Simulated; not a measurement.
Runs of the program on BiAu. The structure is monoclinic, space group C2/m (No. 12). The conventional cell has a = 4.446 Å, b = 4.402 Å, c = 5.706 Å, α = 90.00°, β = 91.66°, γ = 90.00°. Bi (site symmetry 2/m) is surrounded by 2 Au at 2.85 Å and 4 Bi at 3.13 Å. Au (site symmetry 2/m) is surrounded by 2 Bi at 2.85 Å and 4 Au at 3.13 Å. The cell comes from a database or a generator and needn't be the stable form of this composition.

```csv
task,level,smearing,gap on the mesh (eV),pressure (GPa)
density of states,LDA,methfessel-paxton 0.1 eV,none,(a)
single point,PBE,gaussian 0.05 eV,none,0.1
band structure,BLYP,fermi-dirac 0.05 eV,-,4.7
band structure,revPBE,fermi-dirac 0.05 eV,-,1.6
band structure,PBE,fermi-dirac 0.05 eV,-,0.1
```

Alike in all rows: potentials or basis all-electron LAPW, scalar-relativistic; no spin polarisation; cell as given; k mesh 9 × 9 × 5; cutoff (eV) 255; basis error allowed 0.001 eV/atom.

**Question.** Fill in the values left out.

**Answer.** (a) -5.6.

Caveats: spin-orbit coupling is left out, which moves the levels of the heavy elements.

A k mesh can miss the band edges, and the runs leave out spin-orbit coupling on Au, Bi.

A gap of «none» marks a metal or a gap under the smearing width.

Not every run made on this cell is shown here.

Cost: 5 timed runs behind this (inputs of 2 atoms) took 61 to 73 s of wall time each (median 71 s), on one thread of Arm Neoverse V1 or Intel Xeon at 2.7 GHz. Of these: PBE single point, 66 s; PBE band structure, 71 s; revPBE band structure, 71 s; BLYP band structure, 73 s. Each time covers all that its run computed. The hosts were shared with other jobs. The program was a development build.
